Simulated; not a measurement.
# Cs2LiIrC6N6: gradients before and after relaxing the atoms

Start: an entry of the Crystallography Open Database (COD), atoms as given.

Space group Fm-3m (No. 225); a = 10.7200 Å.

| site | Wyckoff | site symmetry | x | y | z |
| --- | --- | --- | --- | --- | --- |
| Cs | 8c | -43m | 0.2500 | 0.2500 | 0.2500 |
| Li | 4b | m-3m | 0.5000 | 0.5000 | 0.5000 |
| Ir | 4a | m-3m | 0.0000 | 0.0000 | 0.0000 |
| C | 24e | 4m.m | 0.5000 | 0.5000 | 0.1868 |
| N | 24e | 4m.m | 0.5000 | 0.5000 | 0.2926 |

One atom of each set is listed; the run and its k-mesh use a cell of 16 atoms with edges of 7.58, 7.58, 7.58 Å.

The numbers come from a DFT calculation (PBE, plane waves and PAW (field gradients read without the response of the frozen cores, which leaves them typically 4 to 6 % off), scalar-relativistic, 420 eV cutoff, Γ-centred 6×6×6 k-points, Fermi–Dirac smearing 0.05 eV).

The largest force at the start is 4.4 eV/Å. Relaxing the ions at fixed cell moves them by 0.043 Å at most (atom 12, N) and 0.027 Å rms. End positions:

Cs (0.2500, 0.2500, 0.2500)
Li (0.5000, 0.5000, 0.5000)
Ir (0.0000, 0.0000, 0.0000)
C (0.5000, 0.5000, 0.1875)
N (0.5000, 0.5000, 0.2966)

| site | moved (Å) | first shell before | first shell after | V_zz before (10²¹ V/m²) | η before |
| --- | --- | --- | --- | --- | --- |
| C | 0.008 | 1 N at 1.13 Å, 1 Ir at 2.00 Å, angle 180° | 1 N at 1.17 Å, 1 Ir at 2.01 Å, angle 180° | -4.83 | 0.00 |
| N | 0.043 | 1 C at 1.13 Å, 1 Li at 2.22 Å, angle 180° | 1 C at 1.17 Å, 1 Li at 2.18 Å, angle 180° | -8.25 | 0.00 |

Problem. How do the gradients change?

Solution. 

```json
{"site": "C", "V_zz after": "-4.71", "η after": "0.00", "change of V_zz": "+0.12"}
{"site": "N", "V_zz after": "-7.61", "η after": "0.00", "change of V_zz": "+0.64"}
```

The largest change of V_zz is on N, from -8.25 to -7.61. In per cent, |V_zz| changes by -3 on C, -8 on N (all sites that start above 0.5). Sites without a gradient aren't listed. Forces this large mark an entry whose positions are poorly determined or wrongly transcribed.

Without spin–orbit coupling the gradients at and beside Ir can be off by some per cent, at some sites by more. The database entry as given showed forces above 3 eV/Å or a pressure above 30 GPa, though relaxing it moves no atom far.

Of two timed runs behind this (inputs of 16 atoms), the shorter took 33 s of wall time and the longer 82 s, on one thread of Intel Xeon Platinum 8259CL (Skylake/Cascade Lake). Launch command: `dft run input.yaml --threads 1 --pin off --max-ram 3072MiB --backend cpu --events-out ev --progress --plain --runs-dir out`. The hosts were shared, so the times are rough. The program was a development build.
